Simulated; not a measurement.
# MnH2O2 (P3m1): equation of state

How stiff is MnH2O2 in PBE, and what volume does it want? The cell is scaled to several volumes.

Program: an electronic-structure code. These are calculated values, not measurements. Logs are shortened: lines on timing, memory, paths and dates and some standing lists are left out, and cuts for length are marked.

**1. The structure**

It takes space group P3m1 (No. 156, trigonal). The conventional cell has a = 3.607 Å, b = 3.607 Å, c = 4.468 Å, α = 90.00°, β = 90.00°, γ = 120.00°. Mn (site symmetry 3m) is surrounded by 3 H at 2.09 Å and 6 O at 2.23 to 2.32 Å. O (site symmetry 3m) is surrounded by 1 H at 0.98 Å. Around O (site symmetry 3m) lie 1 H at 0.99 Å. Around H (site symmetry 3m) lie 1 O at 0.98 Å. H (site symmetry 3m) has 1 O at 0.99 Å as nearest neighbours.

The cell comes from a database or a generator and needn't be the stable form of this composition.

**2. Single point, PBE, collinear spin, ferromagnetic start, 9.46 Å³/atom (volume scaled by 0.94)**

Contents of input.yaml:

```yaml
crystal:
  lattice:
    - [3.5331348518, 0.0, 0.0]
    - [-1.766567426, 3.0597845367, 0.0]
    - [0.0, 0.0, 4.3763371854]
  atoms:
    - { symbol: Mn, position: [0.3333333333, 0.6666666667, 0.977243], spin: 4.0 }
    - { symbol: O, position: [0.6666666667, 0.3333333333, 0.206939] }
    - { symbol: O, position: [0.0, 0.0, 0.795794] }
    - { symbol: H, position: [0.6666666667, 0.3333333333, 0.425462] }
    - { symbol: H, position: [0.0, 0.0, 0.017037] }
hamiltonian:
  xc: pbe
  pseudopotentials: { kind: paw }
magnetization:
  spin_polarized: true
kpoints:
  mp_grid: { grid: [9, 9, 6] }
scf:
  occupations: { method: fermi_dirac, width: 0.05 }
output:
  forces: true
  stress: true
  eigenvalues: true
```

Potentials or basis: built-in PAW.

Run with:

```sh
dft run input.yaml --threads 2 --pin off --max-ram 5120MiB --backend cpu --events-out ev --progress --plain --runs-dir out
```

Output:

```text
Warning: RAYON_NUM_THREADS=2 ignored (pool sized by the plan → 2); use --threads N
Engine: dft, x86_64-unknown-linux-gnu
Pseudopotentials: kind: paw
Pseudopotential: Mn, paw, valence charge 15, recommended cutoff 420 eV (normal), Mn.paw
Pseudopotential: O, paw, valence charge 6, recommended cutoff 420 eV (normal), O.paw
Pseudopotential: H, paw, valence charge 1, recommended cutoff 420 eV (normal), H.paw
Functional definition: PBE
  parameter kappa = 0.804
  parameter beta = 0.06672455060314922
  exchange = pbe_x(kappa = kappa, mu = beta*pi^2/3)
  correlation = pbe_c(beta = beta)
Crystal: 5 atoms, lattice volume = 47.311 Å³
Basis set: ecut = 420 eV, 921 PW (Γ), exchange–correlation on 48×48×60 points (8 copies of the dense FFT grid, shifted against one another)
Bands: 22, of which v1, the nominal top of the filled ones, is band 15 counted from 1 (14 counted from 0)
Symmetry: 6 space group operations
Space group: P3m1 (ITA 156), of the structure as read, at distance tolerance 3.6e-5 Å
Magnetic group: BNS 156.49 (UNI 1279), of the structure as read, at distance tolerance 3.6e-5 Å
k-points: 62 of 486 (time reversal used)
Non-local potential: Mn, projectors of the file, l = 0: 3, l = 1: 2, l = 2: 3, l = 3: 1
Non-local potential: O, projectors of the file, l = 0: 2, l = 1: 2, l = 2: 1
Non-local potential: H, projectors of the file, l = 0: 2, l = 1: 1
PAW form: soft (Blöchl's): semilocal exchange-correlation on the pseudo side does not see the compensation charge
PAW one-centre angular grid: Mn, 590 points (default); XC on 64 Gauss nodes
PAW one-centre angular grid: O, 110 points (default); XC on 64 Gauss nodes
PAW one-centre angular grid: H, 110 points (default); XC on 64 Gauss nodes
Initial density: superposition of atomic densities (chi_scale 0.1, normalization cell, long waves kept (reshape's long-wave potential 0.06 eV rms))
Starting moments: Σ|m| = 4 μB on 1 of 5 sites
Initial wavefunctions: pseudopotential atomic-orbital guess
Functional: x = pbe(κ = 0.804, μ = 0.2195149727645171), c = pbe(β = 0.06672455060314922)
SCF iter   1: F=—  HF=-5067.996037 eV  |F-HF|=—  |Δ(HF+E_count)|=         —  Δρ=1.45e-1 (↑1.45e-1 ↓5.60e-2)  dr2=1.62e1  dr2_m=1.26e0  M=4.805 μB ∫|m|=4.805 μB  β_m=0.30  ethr=3.10e-3  ⟨swp⟩=5.8  Hψ=11878  notcnv=0
Mixer restart at iter 1: flushing history
preconditioner: auto → Kerker (q_TF=auto, 2.515 Å⁻¹)  [metal: Δε(μ)=0.057 eV  Ē_g=13.061 eV  σ=0.050 eV  W_gap=0.27  n_scr=20 (ndim 8)  ℏωp=24.7 eV  f_vac=0.003  D(μ)=2.68/eV (n_scr^D=22)]
spin=Collinear: Kerker preconditioning applied to the charge; magnetization (m = ρ↑ − ρ↓) channel mixes plain (no charge-response kernel on spin).
SCF iter   2: F=—  HF=-5066.206331 eV  |F-HF|=—  |Δ(HF+E_count)|=    1.79e0  Δρ=8.46e-2 (↑8.46e-2 ↓2.36e-2)  dr2=4.51e0  dr2_m=8.12e-1  M=5.000 μB ∫|m|=5.000 μB  β_m=0.44  ethr=3.10e-3  ⟨swp⟩=2.9  Hψ=6592  notcnv=0  defer=170
preconditioner: auto → Resta (q_TF=auto, 2.515 Å⁻¹)  ε∞=4.4  [insulator: Δε(μ)=0.998 eV  Ē_g=13.388 eV  σ=0.050 eV  W_gap=1.00  n_scr=20 (ndim 8)  ℏωp=24.7 eV  f_vac=0.000  D(μ)=0.00/eV (n_scr^D=0)  ε∞_Penn≈4.4]
spin=Collinear: Resta preconditioning applied to the charge; magnetization (m = ρ↑ − ρ↓) channel mixes plain (no charge-response kernel on spin).
SCF iter   3: F=—  HF=-5065.180033 eV  |F-HF|=—  |Δ(HF+E_count)|=    1.03e0  Δρ=2.45e-2 (↑2.45e-2 ↓1.56e-2)  dr2=9.46e-1  dr2_m=4.81e-2  M=5.000 μB ∫|m|=5.001 μB  β_m=0.52  ethr=3.10e-3  ⟨swp⟩=2.6  Hψ=6377  notcnv=0  defer=173
SCF iter   4: F=—  HF=-5064.920809 eV  |F-HF|=—  |Δ(HF+E_count)|=   2.59e-1  Δρ=8.51e-3 (↑8.51e-3 ↓6.88e-3)  dr2=1.35e-1  dr2_m=2.93e-3  M=5.000 μB ∫|m|=5.001 μB  β_m=0.68  ethr=3.10e-3  ⟨swp⟩=2.2  Hψ=4417  notcnv=0  defer=172
SCF iter   5: F=—  HF=-5064.923777 eV  |F-HF|=—  |Δ(HF+E_count)|=         —  Δρ=5.31e-3 (↑5.31e-3 ↓3.71e-3)  dr2=2.37e-2  dr2_m=1.11e-3  M=5.000 μB ∫|m|=5.002 μB  β_m=0.68  ethr=4.65e-4  ⟨swp⟩=2.5  Hψ=4956  notcnv=0  defer=172
Mixer restart at iter 5: flushing history
SCF iter   6: F=—  HF=-5064.930269 eV  |F-HF|=—  |Δ(HF+E_count)|=   6.49e-3  Δρ=1.74e-3 (↑1.74e-3 ↓1.36e-3)  dr2=4.23e-3  dr2_m=3.86e-4  M=5.000 μB ∫|m|=5.002 μB  β_m=0.74  ethr=8.17e-5  ⟨swp⟩=2.4  Hψ=5301  notcnv=0  defer=172
SCF iter   7: F=—  HF=-5064.932382 eV  |F-HF|=—  |Δ(HF+E_count)|=   2.11e-3  Δρ=1.18e-3 (↑1.18e-3 ↓9.14e-4)  dr2=1.71e-3  dr2_m=5.70e-5  M=5.000 μB ∫|m|=5.002 μB  β_m=0.81  ethr=1.46e-5  ⟨swp⟩=2.3  Hψ=4952  notcnv=0  defer=172
SCF iter   8: F=—  HF=-5064.933563 eV  |F-HF|=—  |Δ(HF+E_count)|=   1.18e-3  Δρ=2.98e-4 (↑2.98e-4 ↓2.04e-4)  dr2=1.28e-4  dr2_m=2.46e-6  M=5.000 μB ∫|m|=5.001 μB  β_m=0.91  ethr=5.90e-6  ⟨swp⟩=2.1  Hψ=4686  notcnv=0  defer=172
SCF iter   9: F=—  HF=-5064.933671 eV  |F-HF|=—  |Δ(HF+E_count)|=   1.08e-4  Δρ=1.16e-4 (↑1.16e-4 ↓1.10e-4)  dr2=1.90e-5  dr2_m=2.86e-7  M=5.000 μB ∫|m|=5.001 μB  β_m=0.85  ethr=4.41e-7  ⟨swp⟩=2.0  Hψ=3876  notcnv=0  defer=172
SCF iter  10: F=—  HF=-5064.933699 eV  |F-HF|=—  |Δ(HF+E_count)|=   2.86e-5  Δρ=5.45e-5 (↑5.45e-5 ↓1.96e-5)  dr2=1.41e-6  dr2_m=2.07e-7  M=5.000 μB ∫|m|=5.001 μB  β_m=0.93  ethr=6.56e-8  ⟨swp⟩=2.0  Hψ=4028  notcnv=0  defer=172
SCF iter  11: F=—  HF=-5064.933700 eV  |F-HF|=—  |Δ(HF+E_count)|=   6.81e-7  Δρ=5.44e-6 (↑5.44e-6 ↓5.03e-6)  dr2=8.30e-8  dr2_m=4.39e-10  M=5.000 μB ∫|m|=5.001 μB  β_m=0.96  ethr=4.86e-9  ⟨swp⟩=2.6  Hψ=4243  notcnv=0  defer=172
SCF iter  12: F=-5064.933700 eV  HF=-5064.933700 eV  |F-HF|=1.42e-9  |Δ(HF+E_count)|=   1.24e-7  Δρ=3.19e-6 (↑3.19e-6 ↓2.11e-6)  dr2=8.87e-9  dr2_m=2.55e-10  M=5.000 μB ∫|m|=5.001 μB  ethr=2.86e-10  ⟨swp⟩=8.2  Hψ=13099  notcnv=0
SCF 1 converged in 12 iterations: F = -5064.933700 eV  dr2 = 8.87e-9
SCF converged after 12 iterations
Magnetization: 5.0000 μB (17.0000 up, 12.0000 down)
Absolute magnetization: 5.0015 μB (∫|ρ↑−ρ↓|, with the PAW one-centre terms)
Spin contamination: 0.0051 ħ² per cell (⟨S²⟩ above its minimum at these occupations)
Per-site moments (μB) at R_I (Å): [(4.036051014181434, 0.8445017374672263), (0.041953881612460886, 0.3944862614406302), (0.05291432177839576, 0.3993965117626489), (0.0026717265284889827, 0.3944862614406302), (0.0010839411971530497, 0.3993965117626489)]
Free energy (F): -5064.933700 eV
Harris-Foulkes:  -5064.933700 eV  (|F-HF|=1.42e-9)
Internal energy: -5064.933696 eV  (E = F + TS)
E sigma→0 (E₀):  -5064.933698 eV
Entropy (-TS):   -0.000004 eV (-0.001 meV/atom)
Fermi energy:    7.058211 eV
--- Per-component energies (eV) ---
  E_band       = -409.245716
  E_kinetic    = 678.602624
  E_local      = -3578.864015  (includes V_loc(G=0)·N_el)
  E_nonlocal   = 355.477544
  E_hartree    = 1436.470414
  E_xc         = -275.751900
  E_vxc        = -352.261937  (∫ρ·V_xc dr)
  E_paw        = -1626.507355  (= ΣΔE_a)
  E_vpaw       = -385.139218  (= ΣTr[D̂ρ^β])
  E_aug_tail   = 0.002303  (compensation charges beyond the density's cutoff)
  E_ewald      = -2054.363313
  E_smearing   = -0.000004  (= −TS)
  E_closure    = 0.000000  (closes the sum)
  Σ components = -5064.933700   (vs F -5064.933700, Δ=0.00e0)
--- Forces (eV/Å), atoms counted from 1 ---
  atom   1  Mn     0.00000000     0.00000000    -0.09251522
  atom   2  O     -0.00000000     0.00000000    -0.66812955
  atom   3  O      0.00000000     0.00000000    -1.03979492
  atom   4  H     -0.00000000    -0.00000000     0.86259592
  atom   5  H     -0.00000000    -0.00000000     0.93781957
  max |Σ_I F_I| component: 2.42e-5 eV/Å
--- Stress (GPa, compression-positive) ---
        4.278173      -0.000000       0.000000
       -0.000000       4.278173      -0.000000
        0.000000      -0.000000       8.612992
  P = ⅓ Tr σ = 5.7231 GPa (57.231 kbar)
--- Band table (eV; the first three rows and the last of 124) ---
  k-point 0 ↑: bands = ["-74.8336", "-43.6711", "-43.5639", "-43.5639", "-14.6703", "-13.1369", "-2.1096", "0.3963", "0.7815", "0.7815", "3.3866", "3.3866", "4.0736", "4.0736", "4.2578", "6.5313", "6.5313", "7.3725", "11.2379", "16.3616", "17.4864", "17.4864"]
  k-point 1 ↑: bands = ["-74.8336", "-43.6712", "-43.5639", "-43.5639", "-14.6341", "-13.1831", "-1.9995", "0.1604", "0.7965", "0.7965", "3.3572", "3.3572", "4.0686", "4.0686", "4.2836", "6.5534", "6.5534", "7.7515", "11.2513", "15.7658", "17.4838", "17.4838"]
  k-point 2 ↑: bands = ["-74.8336", "-43.6713", "-43.5639", "-43.5639", "-14.5542", "-13.2828", "-1.6913", "-0.3728", "0.8276", "0.8276", "3.2998", "3.2998", "4.0567", "4.0567", "4.3319", "6.5976", "6.5976", "8.7180", "10.9394", "15.0759", "17.5015", "17.5015"]
  k-point 61 ↓: bands = ["-69.8739", "-38.8252", "-38.7090", "-38.7050", "-13.8595", "-13.2588", "-1.1898", "-1.1498", "1.3394", "2.4529", "2.8830", "2.8900", "8.4527", "8.5388", "8.7872", "9.3570", "9.4842", "13.4566", "14.1126", "14.5634", "15.3634", "16.4484"]
```

It took 17 s on 2 threads of Intel Xeon at 2.50GHz (Skylake/Cascade Lake), shared host; peak memory 0.45 GiB.

Results:

```
Free energy            : -5064.9337 eV
Pressure               : 5.7 GPa
Largest force          : 1.040 eV/Å
Band gap on the k mesh : 0.75 eV, indirect (least direct gap 0.84 eV)
Net moment             : 5.00 μB per cell
Absolute moment        : 5.00 μB per cell
Site moments           : Mn +4.04; O +0.04, +0.05; H +0.00 μB
```

Caveat: odd divisions of the mesh miss points on the zone boundary, where band edges often lie, so the gap on the mesh can be too wide; the pressure holds a Pulay correction of +0.7 GPa for the finite cutoff; a cell with one magnetic atom can't hold antiferromagnetic order, which such compounds often take; forces of over 1 eV/Å show positions far from the minimum, so gaps and moduli don't describe the material at rest.

**3. Single point, PBE, collinear spin, ferromagnetic start, 9.66 Å³/atom (volume scaled by 0.96)**

input.yaml, as its differences from that of step 2:

```diff
@@ -2,5 +2,5 @@
   lattice:
-    - [3.5331348518, 0.0, 0.0]
-    - [-1.766567426, 3.0597845367, 0.0]
-    - [0.0, 0.0, 4.3763371854]
+    - [3.5580169029, 0.0, 0.0]
+    - [-1.7790084515, 3.0813330251, 0.0]
+    - [0.0, 0.0, 4.4071574768]
   atoms:
```

Potentials or basis: built-in PAW.

Run with:

```sh
dft run input.yaml --threads 2 --pin off --max-ram 5120MiB --backend cpu --events-out ev --progress --plain --runs-dir out
```

It took 18 s on 2 threads of Intel Xeon at 2.50GHz (Skylake/Cascade Lake), shared host; peak memory 0.46 GiB.

The run converged. Its results:

```yaml
Free_energy: -5064.9620 eV
Pressure: 3.3 GPa
Largest_force: 0.633 eV/Å
Band_gap_on_the_k_mesh: 0.76 eV, indirect (least direct gap 0.84 eV)
Net_moment: 5.00 μB per cell
Absolute_moment: 5.00 μB per cell
Site_moments: Mn +4.06; O +0.04, +0.05; H +0.00 μB
```

Caveat: odd divisions of the mesh miss points on the zone boundary, where band edges often lie, so the gap on the mesh can be too wide; the pressure holds a Pulay correction of +0.7 GPa for the finite cutoff; a cell with one magnetic atom can't hold antiferromagnetic order, which such compounds often take.

[end of part 1 of 2]
